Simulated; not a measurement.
# Bands of YSn3

```
CELL_PARAMETERS angstrom
4.66600 0.00000 0.00000
0.00000 4.66600 0.00000
0.00000 0.00000 4.66600
ATOMIC_POSITIONS crystal
Y 0.00000 0.00000 0.00000
Sn 0.00000 0.50000 0.50000
Sn 0.50000 0.00000 0.50000
Sn 0.50000 0.50000 0.00000
```

Atoms are numbered in the order listed.

The cell is COD entry 4343790, as deposited and not checked against the literature; nothing was relaxed.

Spin polarisation is left out, and whether a magnetic state lies lower isn't shown here.

No spin–orbit coupling, which matters for the heavy atoms here.

Computed with DFT, PBE, all-electron LAPW, scalar-relativistic.

Sampling and basis: a Γ-centred 8×8×8 k mesh, Fermi–Dirac smearing of 0.05 eV, basis error target 1 meV/atom, no spin polarisation.

Points in fractions of the reciprocal vectors of this cell: Γ (0, 0, 0), X (0, 0.5, 0), M (0.5, 0.5, 0), R (0.5, 0.5, 0.5). The path joins them by straight lines in the order Γ–X–M–Γ–R–X–R–M; legs that retrace an earlier one aren't tabulated. Energies are in eV from the Fermi level.

Is there a gap?

none: with an odd electron count and no spin polarisation the bands can't all be full, a metal in this set-up (spin order or a larger cell could open a gap).

List the levels between -14 and 3.5 eV at the symmetry points.


Γ: -10.98, -5.28 (×2), -3.15 (×3), 1.23 (×3), 1.31, 1.86 (×3), 1.94 (×2)
X: -9.55, -8.65, -4.50, -2.82 (×2), -2.09, -0.37 (×2), 0.00, 0.62, 1.37, 2.36, 2.54 (×2)
M: -8.36, -7.65 (×2), -4.88, -1.61 (×2), -0.81, -0.13, 0.55 (×2), 1.61, 1.79, 3.03
R: -7.29 (×3), -5.12, -3.75 (×3), 0.70, 2.36 (×2), 3.19 (×3)

The run behind this (4 atoms in its input) took 57 s of wall time on one thread (processor not recorded). The program was a development build.
